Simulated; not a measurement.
Method: PBE, scalar-relativistic; no spin polarisation; PAW, 420 eV, 10×10×10 k-mesh, Gaussian smearing of 0.05 eV. The datasets are the program's generated set soft_2.

A compound XGa2 has these computed properties.

```
Space group                                           : I4_1/amd (No. 141)
Conventional cell                                     : a = 4.271 Å, b = 4.271 Å, c = 14.745 Å, α = 90.00°, β = 90.00°, γ = 90.00°
Volume                                                : 22.42 Å³/atom
Band gap                                              : zero (semimetal)
Density of states at the Fermi level                  : about 0.02 states/(eV·atom) (so small a value isn't resolved on this mesh)
Bader charges                                         : X 1.42; Ga -0.71 e
f electrons (orthogonalised atomic orbitals)          : X 0.40
Formation energy from the elements (0 K, uncorrected) : -0.63 eV/atom
Bulk modulus (Birch–Murnaghan)                        : 94 GPa
Pressure derivative B0′                               : 4.7
```

Sites: X on 4a, Ga on 8e.

Task: Which element is X?
A. Pa
B. Th
C. Ac
D. Ra

Result: B. X is Th, so the compound is ThGa2.

The chain of runs began from a cell as deposited in COD, expanded in volume.

These numbers lack spin–orbit coupling.

Wall-clock times with 6 atoms in the input, where recorded: PBE fixed-volume relaxation (7 runs), 26 to 47 s each; PBE single point, 82 s. They ran on 4 threads of Arm Neoverse V1. This isn't a like-for-like benchmark. The hosts were shared with other jobs. The program was a development build.
